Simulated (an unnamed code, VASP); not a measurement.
# BP (F-43m) in two plane-wave programs, part 2 of 2

One calculation is typed for both programs; each brings its own data sets. How far apart do they land? The cell is taken from a series of runs on this material, whose earlier steps may have relaxed, scaled, displaced or heated it; both programs get it as it stands.

VASP 6.6.1 and the unnamed code.

So far. Step 3 (VASP: single point, r2SCAN, pair 1): The run ends at a pressure of -0.38 GPa, with forces up to 0.029 eV/Å.

## (5) VASP: single point, r2SCAN, pair 2

Level of this step: r2SCAN; plane waves and PAW (B, P) (VASP).

A single point takes one fixed geometry, so differences don't come from the geometry; what else differs is listed under the comparison. This pair takes another composition, B11P12, with 23 atoms.

Contents of INCAR:

```
SYSTEM = B11P12
PREC = Accurate
ENCUT = 460
EDIFF = 1E-06
NELM = 120
ISMEAR = -1
SIGMA = 0.01
LREAL = .FALSE.
ALGO = Normal
METAGGA = R2SCAN
LASPH = .TRUE.
NELECT = 92
NBANDS = 69
LORBIT = 11
LWAVE = .FALSE.
LCHARG = .FALSE.
ISIF = 2
GGA_COMPAT = .FALSE.
LMIXTAU = .TRUE.
KPAR = 4
```

Contents of POSCAR:

```
B11P12
1.0
    0.0000000000      4.5363708171      4.5363708171
    4.5363708171      0.0000000000      4.5363708171
    6.8045562257      6.8045562257      0.0000000000
B P
11 12
Direct
    0.0003924914      0.0008663822      0.0011769638
    0.0000060898      0.0005038598      0.3338678029
    0.9963716601      0.9967548119      0.6725776814
    0.0045086481      0.5019136759      0.9977443549
    0.9986949519      0.5011308326      0.3329960720
    0.9937063504      0.5049722098      0.6723437867
    0.5014868018      0.0048590892      0.9977948771
    0.5007687322      0.9989864948      0.3330331085
    0.5044876231      0.9941758121      0.6723482416
    0.5026614840      0.5030726083      0.9938135475
    0.4995109852      0.4999191157      0.3273050463
    0.3757611433      0.3760977375      0.2427171936
    0.3572491981      0.3577345676      0.5711310569
    0.3798781195      0.3802023742      0.9117165166
    0.3733830574      0.8766863683      0.2498955645
    0.3675468949      0.8993186766      0.5810489221
    0.3742334246      0.8763133573      0.9195096493
    0.8762661554      0.3739132567      0.2498374324
    0.8988958312      0.3680027739      0.5810462993
    0.8758915413      0.3747022198      0.9194806623
    0.8751801091      0.8755157598      0.2509856675
    0.8771727380      0.8776416440      0.5826320210
    0.8743877418      0.8748217176      0.9199198952
```

Contents of KPOINTS:

```
Automatic mesh
0
Gamma
3 3 3
0 0 0
```

The projector-augmented-wave data sets are B and P (PBE family, release 64).

Command:

```sh
$ mpirun -np 4 vasp_std
```

Numbers of over 12 decimals in the logs are rounded to 6 here.

The program printed:

```text
[banner, memory and clock lines left out]
running    4 mpi-ranks, on    1 nodes
[...]
|                                                                             |
|               ----> ADVICE to this user running VASP <----                  |
|                                                                             |
|     You have a (more or less) 'large supercell' and for larger cells it     |
|     might be more efficient to use real-space projection operators.         |
|     Therefore, try LREAL= Auto in the INCAR file.                           |
|     Mind: For very accurate calculation, you might also keep the            |
|     reciprocal projection scheme (i.e. LREAL=.FALSE.).                      |
|                                                                             |

 [... a notice as in an earlier step ...]

 LDA part: xc-table for (None), standard interpolation
 POSCAR, INCAR and KPOINTS ok, starting setup
[...]
entering main loop
[...]
DAV:   5    -0.225458035230E+03   -0.70777E-02   -0.70705E-02  2480   0.864E-01BRMIX: very serious problems
 the old and the new charge density differ
 old charge density:    93.00000 new   92.00000
BRMIX: very serious problems
 the old and the new charge density differ
 old charge density:    93.00000 new   92.00000
BRMIX: very serious problems
 the old and the new charge density differ
 old charge density:    93.00000 new   92.00000
BRMIX: very serious problems
 the old and the new charge density differ
 old charge density:    93.00000 new   92.00000
    0.269E+01
DAV:   6    -0.212672785965E+03    0.12785E+02   -0.13179E+01  2243   0.110E+01    0.160E+01
DAV:   7    -0.201373747005E+03    0.11299E+02   -0.33382E+00  2408   0.590E+00    0.425E+00
DAV:   8    -0.203445303025E+03   -0.20716E+01   -0.31507E+00  2203   0.621E+00    0.189E+00
DAV:   9    -0.203648987765E+03   -0.20368E+00   -0.47767E-01  2168   0.274E+00    0.116E+00
[...]
DAV:  17    -0.203704932591E+03    0.77685E-04   -0.35510E-05  2096   0.290E-02    0.586E-03
DAV:  18    -0.203704931107E+03    0.14839E-05   -0.82506E-06  2248   0.155E-02    0.432E-03
DAV:  19    -0.203704931097E+03    0.93551E-08   -0.34700E-07  1232   0.302E-03
   1 F= -.20370493E+03 E0= -.20370440E+03  d E =-.105605E-02
```

OUTCAR, selected parts (step 5):

```text
  Total      -10.9460295    -10.9442771    -12.7842805      0.6782841      1.1917990      1.1875357
  in kB      -62.6210430    -62.6110179    -73.1374773      3.8803893      6.8181524      6.7937625
  external PRESSURE =     -66.1231794 kB  Pullay stress =       0.0000000 kB

 POSITION                                       TOTAL-FORCE (eV/Angst)
 -----------------------------------------------------------------------------------
      0.01194      0.00979      0.00571        -0.014641     -0.012030     -0.009164
      2.27411      2.27185      0.00231        -0.025657     -0.024681      0.028039
      9.09824      9.09650      9.04156        -0.030754     -0.036112      0.092968
      9.06607      6.80966      2.29732        -0.057220     -0.032416      0.033252
      4.53921      6.79634      6.80377        -0.039896     -0.024893      0.021131
      6.86574      9.08282      6.79856        -0.047429     -0.019805     -0.004044
      6.81159      9.06448      2.29697        -0.032640     -0.058874      0.033352
      6.79792      4.53782      6.80345        -0.024528     -0.043681      0.023307
      9.08498      6.86357      6.79849        -0.019305     -0.045430     -0.004983
      9.04458      9.04272      4.56238        -0.026251     -0.026092      0.150305
      4.49498      4.49313      4.53379         0.036735      0.034148      0.142702
      3.35770      3.35617      3.41071        -0.004127     -0.003713     -0.122883
      5.50911      5.50691      3.24343         0.258361      0.261280      0.075624
      7.92857      7.92709      3.44801         0.003411     -0.001318     -0.258361
[...]
-----------------------------------------------------------------------------------
    total drift:                               -0.000245     -0.000218      0.000310

  FREE ENERGIE OF THE ION-ELECTRON SYSTEM (eV)
  ---------------------------------------------------
  free  energy   TOTEN  =      -203.7049310975 eV

  energy  without entropy=     -203.7038750502  energy(sigma->0) =     -203.70440307

[... 3 further parts left out ...]
[key lines of the parts left out:]
E-fermi :   7.1787
```

The run ends at a pressure of -6.61 GPa, with forces up to 0.38 eV/Å.

## (6) the unnamed code: single point, r2SCAN, pair 2

The same cell, functional, mesh and smearing now go to the unnamed code.

The cell is taken from a series of runs on this material, whose earlier steps may have relaxed, scaled, displaced or heated it; both programs get it as it stands.

Contents of input.yaml:

```yaml
crystal:
  checkpoint: "../qp1.relax.run"
  host: checkpoint
total_charge: 1
basis:
  ecutwfc: 500
  xc_grid: 2
hamiltonian:
  xc: r2scan
  pseudopotentials: { kind: paw, paw: { folder: soft_1 } }
kpoints:
  mp_grid: { grid: [3, 3, 3] }
scf:
  occupations: { method: fermi_dirac, width: 0.01 }
  max_iter: 60
output:
  forces: true
  eigenvalues: true
  charged_corrections:
    epsilon: 9.31
    static_epsilon: 9.42
    defect_position: [0.5, 0.5, 0.666667]
  eigenstates: { localisation: true }
  populations: true
  band_densities: [{ bands: [v1, v1] }, { bands: [c1, c1] }]
  write_density: true
  write_potential: true
  volumetric_format: npy
checkpoint:
  read: "../qp1.relax.run"
  write: "../qp1.point.run"
  compress: false
  write_wavefunctions: false
  write_every: 100000
```

Command:

```sh
$ dft run input.yaml --threads 4 --pin off --max-ram 7536MiB --backend cpu --events-out ev --progress --plain --runs-dir out
```

The program printed:

```text
crystal.checkpoint: the structure is that of <dir>, a `relax` run, at its step 7: its result, under r2scan at a charge of 1 e; 23 atoms read, 0 with a starting moment; crystal.structure_sha256 for this input is
[...]
Crystal: 23 atoms, lattice volume = 280.057 Å³
Basis set: ecut = 500 eV, 7111 PW (Γ), exchange–correlation on 96×96×144 points (8 copies of the dense FFT grid, shifted against one another)
[...]
6      B      3.5964
     7      P      4.2507
[...]
19      P      4.2536
    20      B      3.6151
    21      P      4.2250
    22      P      4.2496
  spilling = 0.008691 (of n_electrons = 92.000000)
--- Band densities, each state counted as filled ---
  window                                       electrons  max residual (eV)  cut levels
  bands: [v1, v1]                               2.000000             1.3e-4           0
  bands: [c1, c1]                               2.000000             3.5e-4           0
[key lines of the parts left out:]
SCF converged after 7 iterations
Free energy (F): -10848.799156 eV
Fermi energy:    8.915199 eV
```

Elapsed: 22 s, on 4 threads of Arm Neoverse V1, shared host; peak memory 0.98 GiB.

## (7) Comparison

Forces on 7 of the 23 atoms, those with the largest forces and the largest differences (eV/Å; atoms numbered as in POSCAR):

```tsv
atom	unnamed code x, y, z	VASP x, y, z
B10	-0.024, -0.024, 0.150	-0.026, -0.026, 0.150
B11	0.036, 0.033, 0.142	0.037, 0.034, 0.143
P12	-0.007, -0.007, -0.120	-0.004, -0.004, -0.123
P13	0.271, 0.274, 0.095	0.258, 0.261, 0.076
P14	-0.021, -0.026, -0.238	0.003, -0.001, -0.258
P16	0.024, -0.110, -0.120	0.048, -0.128, -0.101
P19	-0.115, 0.024, -0.123	-0.133, 0.048, -0.103
```

The forces differ by 8.7 meV/Å r.m.s., which is 11.7 % of the r.m.s. force of 0.074 eV/Å (both taken over all components). The cell carries a charge of +1 e against a uniform background, so its pressure also hangs on how the neutralising background is counted, and in a defect's cell a gap may be the spacing between its levels.

## (8) VASP: single point, r2SCAN, pair 3

With cell and atoms fixed, the geometry can't cause a difference; cores, projectors, grids and the points listed under the comparison can.

INCAR: that of step 5 with these lines changed.

```diff
@@ -11,4 +11,4 @@
 LASPH = .TRUE.
-NELECT = 92
-NBANDS = 69
+NELECT = 94
+NBANDS = 70
 LORBIT = 11
```

Contents of POSCAR:

```
B11P12
1.0
    0.0000000000      4.5363708171      4.5363708171
    4.5363708171      0.0000000000      4.5363708171
    6.8045562257      6.8045562257      0.0000000000
B P
11 12
Direct
    0.0003863390      0.0010333902      0.9978821755
    0.0008563616      0.0015018081      0.3331421881
    0.0009167286      0.0015472782      0.6652534131
    0.9974057925      0.4976263883      0.0020042579
    0.0045904202      0.5014389875      0.3315053940
    0.0008064900      0.4999675038      0.6655664240
    0.4968660674      0.9982219195      0.0020305757
    0.5007405258      0.0052099612      0.3315690260
    0.4993947523      0.0015274639      0.6656232451
    0.4983130653      0.4989855803      0.9971988009
    0.4971910159      0.4978124777      0.3399097857
    0.3785358529      0.3792008947      0.2452192219
    0.3708622740      0.3715316941      0.5871591408
    0.3697142535      0.3705186548      0.9167338252
    0.3764175569      0.8725659196      0.2513706470
    0.3842385844      0.8742407425      0.5787614136
    0.3758623042      0.8727885409      0.9150673290
    0.8719027661      0.3770916934      0.2513339634
    0.8732987675      0.3849699418      0.5787086389
    0.8721133950      0.3765725166      0.9149829595
    0.8767620280      0.8773931308      0.2475164283
    0.8753108842      0.8759410916      0.5830114952
    0.8737318619      0.8744506903      0.9157817527
```

KPOINTS is that of step 5.

Command:

```sh
$ mpirun -np 4 vasp_std
```

The program printed:

```text
[banner, memory and clock lines left out]
running    4 mpi-ranks, on    1 nodes
[...]
[... a notice as in an earlier step ...]

 [... a notice as in an earlier step ...]

 LDA part: xc-table for (None), standard interpolation
 POSCAR, INCAR and KPOINTS ok, starting setup
[...]
entering main loop
       N       E                     dE             d eps       ncg     rms          rms(c)
DAV:   1     0.212481760250E+03    0.21248E+03   -0.39463E+04  1960   0.112E+03
DAV:   2    -0.187672758317E+03   -0.40015E+03   -0.37650E+03  2404   0.204E+02
DAV:   3    -0.210978410442E+03   -0.23306E+02   -0.22949E+02  2488   0.463E+01
DAV:   4    -0.211400676399E+03   -0.42227E+00   -0.41947E+00  2512   0.670E+00
DAV:   5    -0.211411299505E+03   -0.10623E-01   -0.10611E-01  2512   0.914E-01BRMIX: very serious problems
 the old and the new charge density differ
 old charge density:    93.00000 new   94.00000
BRMIX: very serious problems
 the old and the new charge density differ
 old charge density:    93.00000 new   94.00000
BRMIX: very serious problems
 the old and the new charge density differ
 old charge density:    93.00000 new   94.00000
BRMIX: very serious problems
 the old and the new charge density differ
 old charge density:    93.00000 new   94.00000
    0.267E+01
DAV:   6    -0.198091085016E+03    0.13320E+02   -0.11868E+01  2250   0.106E+01    0.163E+01
DAV:   7    -0.186025798036E+03    0.12065E+02   -0.30354E+00  2408   0.579E+00    0.374E+00
DAV:   8    -0.187962752765E+03   -0.19370E+01   -0.40468E+00  2202   0.699E+00    0.159E+00
DAV:   9    -0.189014618254E+03   -0.10519E+01   -0.63819E-01  2144   0.328E+00    0.975E-01
[...]
DAV:  17    -0.189016385298E+03    0.17856E-04   -0.83343E-06  2216   0.146E-02    0.641E-03
DAV:  18    -0.189016398705E+03   -0.13408E-04   -0.70659E-06  2128   0.140E-02    0.343E-03
DAV:  19    -0.189016399173E+03   -0.46725E-06   -0.93812E-07  1288   0.519E-03
   1 F= -.18901640E+03 E0= -.18901640E+03  d E =-.424089E-05
```

OUTCAR, selected parts (step 8):

```text
  Total        8.2024520      8.1869020     12.6822674      1.5931569     -2.7475343     -2.7469527
  in kB       46.9253351     46.8363753     72.5538711      9.1142773    -15.7183448    -15.7150174
  external PRESSURE =      55.4385272 kB  Pullay stress =       0.0000000 kB

 POSITION                                       TOTAL-FORCE (eV/Angst)
 -----------------------------------------------------------------------------------
      6.79483      6.79190      0.00644        -0.046861     -0.051252     -0.011666
      2.27370      2.27077      0.01070        -0.023290     -0.024921     -0.028320
      4.53377      4.53091      0.01118        -0.009649     -0.012489      0.272927
      2.27106      4.53824      6.78202         0.021480      0.033784     -0.027817
      4.53046      2.27657      2.29554        -0.013369     -0.033486     -0.013338
      6.79692      4.53254      2.27170         0.340645      0.009235      0.004196
      4.54212      2.26779      6.78227         0.029568      0.024112     -0.029459
      2.27981      4.52772      2.29518        -0.033570     -0.012669     -0.006329
      4.53620      6.79471      2.27237         0.010416      0.338010     -0.001493
      9.04908      9.04603      4.52412        -0.012494     -0.014351     -0.104624
      4.57120      4.56838      4.51370        -0.050432     -0.053186     -0.065641
      3.38880      3.38579      3.43737         0.046424      0.048775      0.012890
      5.68076      5.67773      3.36777        -0.221113     -0.221747      0.388074
      7.91878      7.91513      3.35797         0.117380      0.118544      0.124184
[...]
-----------------------------------------------------------------------------------
    total drift:                                0.000416      0.000435     -0.000201

  FREE ENERGIE OF THE ION-ELECTRON SYSTEM (eV)
  ---------------------------------------------------
  free  energy   TOTEN  =      -189.0163991725 eV

  energy  without entropy=     -189.0163949317  energy(sigma->0) =     -189.01639705

[... 1 part as in an earlier step ...]

[... 2 further parts left out ...]
[key lines of the parts left out:]
E-fermi :   7.7148
```

The run ends at a pressure of 5.54 GPa, with forces up to 0.50 eV/Å.

## (9) the unnamed code: single point, r2SCAN, pair 3

The same cell, functional, mesh and smearing now go to the unnamed code.

The cell is taken from a series of runs on this material, whose earlier steps may have relaxed, scaled, displaced or heated it; both programs get it as it stands.

input.yaml: that of step 6 with these lines changed.

```diff
@@ -1,5 +1,5 @@
 crystal:
-  checkpoint: "../qp1.relax.run"
+  checkpoint: "../qm1.relax.run"
   host: checkpoint
-total_charge: 1
+total_charge: -1
 basis:
@@ -29,4 +29,4 @@
 checkpoint:
-  read: "../qp1.relax.run"
-  write: "../qp1.point.run"
+  read: "../qm1.relax.run"
+  write: "../qm1.point.run"
   compress: false
```

Command:

```sh
$ dft run input.yaml --threads 4 --pin off --max-ram 7536MiB --backend cpu --events-out ev --progress --plain --runs-dir out
```

The program printed:

```text
[...]
Crystal: 23 atoms, lattice volume = 280.057 Å³
Basis set: ecut = 500 eV, 7111 PW (Γ), exchange–correlation on 96×96×144 points (8 copies of the dense FFT grid, shifted against one another)
Bands: 70, of which v1, the nominal top of the filled ones, is band 47 counted from 1 (46 counted from 0)
Symmetry: 1 space group operations
[...]
k-points: 14 of 27 (time reversal used)
[...]
6      B      3.6477
     7      P      4.3207
[...]
19      P      4.3234
    20      B      3.6742
    21      P      4.3123
    22      P      4.3302
  spilling = 0.008890 (of n_electrons = 94.000000)
--- Band densities, each state counted as filled ---
  window                                       electrons  max residual (eV)  cut levels
  bands: [v1, v1]                               2.000000             2.4e-4           0
  bands: [c1, c1]                               2.000000             2.6e-4           0
[key lines of the parts left out:]
SCF converged after 6 iterations
Free energy (F): -10830.653789 eV
Fermi energy:    9.453893 eV
```

Run time: 21 s. Hardware: 4 threads of Arm Neoverse V1, shared host; peak memory 0.98 GiB.

## (10) Side by side

Forces on 7 of the 23 atoms, those with the largest forces and the largest differences (eV/Å; atoms numbered as in POSCAR):

```tsv
atom	unnamed code x, y, z	VASP x, y, z
B3	-0.009, -0.012, 0.282	-0.010, -0.012, 0.273
B6	0.338, 0.009, 0.005	0.341, 0.009, 0.004
B9	0.011, 0.335, -0.001	0.010, 0.338, -0.001
P13	-0.197, -0.197, 0.414	-0.221, -0.222, 0.388
P14	0.096, 0.097, 0.149	0.117, 0.119, 0.124
P16	-0.004, -0.381, -0.314	0.017, -0.403, -0.284
P19	-0.380, 0.003, -0.309	-0.402, 0.024, -0.279
```

The forces differ by 10 meV/Å r.m.s., which is 8.0 % of the r.m.s. force of 0.129 eV/Å (both taken over all components). The cell carries a charge of -1 e against a uniform background, so its pressure also hangs on how the neutralising background is counted, and in a defect's cell a gap may be the spacing between its levels.

## (11) Outcome

```json
{
  "difference in gap on the k mesh (single point, r2SCAN, pair 1)": "-0.038 eV",
  "r.m.s. force difference (single point, r2SCAN, pair 1)": "6.1 meV/Å",
  "r.m.s. force difference (single point, r2SCAN, pair 2)": "8.7 meV/Å",
  "r.m.s. force difference (single point, r2SCAN, pair 3)": "10 meV/Å"
}
```

The r.m.s. force difference is 10 meV/Å (single point, r2SCAN, pair 3), within the 12 meV/Å picked in this series as the mark of a large difference. 2 further pairs of this series are not shown here. How closely two codes agree says nothing of how well the functional describes the real material.

[Lines on the potential files, build, host, timing and source positions are cut from VASP's logs without a mark.]

[Logs are printed without paths, hosts, clocks, repeated set-up lines and the standing remarks that a program may print on its own settings, such as how far it seeks lower states.]

[Hosts, paths, dates, database ids (printed as entryN), source tags and the programs' standing remarks are cut or masked in the printed files.]

[VASP runs that did not converge can be left out without a line of their own.]
